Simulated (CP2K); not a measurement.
The system is InCo3N.

```
In Co N
1.0
     3.82710    0.00000    0.00000
     0.00000    3.82710    0.00000
     0.00000    0.00000    3.82710
In Co N
1 3 1
Direct
  0.00000 0.00000 0.00000
  0.00000 0.50000 0.50000
  0.50000 0.00000 0.50000
  0.50000 0.50000 0.00000
  0.50000 0.50000 0.50000
```

The cell comes from a database or a generator and needn't be the stable form of this composition.

Base run:

```yaml
Program: CP2K 2026.2
Functional: LDA
Potentials_or_basis: POTENTIAL_UZH In GTH-PBE-q13, Co GTH-PBE-q17, N GTH-PBE-q5; DZVP-MOLOPT-PBE-GTH basis
Density_cutoff: 17007 eV
k_mesh: 7 × 7 × 7
Occupations: fermi-dirac, width 0.05 eV
Spin: collinear spin, ferromagnetic start
Starting_moments: "[0.0, 2.0, 2.0, 2.0, 0.0] μB"
```

Its results: pressure -9.4 GPa; site moments In -0.14; Co +0.93; N +0.09 μB.

Problem. The run is repeated on the same cell with these changes: functional from LDA to vdW-DF-cx. What comes out?

Solution. Pressure -1.8 GPa; site moments In -0.15; Co +0.96; N +0.10 μB.

Caveats: the potentials were made for another functional, which shifts forces and pressure; the basis of atomic orbitals isn't converged, which shifts pressures, moduli and gaps.

Wall times with 5 atoms in the input: LDA band structure, 4 min; vdW-DF-cx single point, 4.8 min. They ran on one thread of Arm Neoverse V1. Launch command of the longer: `OMP_NUM_THREADS=1 cp2k.psmp -i inco3n_scf.inp -o inco3n_scf.out`. The times give a sense of scale, and aren't a controlled comparison. The hosts were shared with other jobs, which can slow a run.
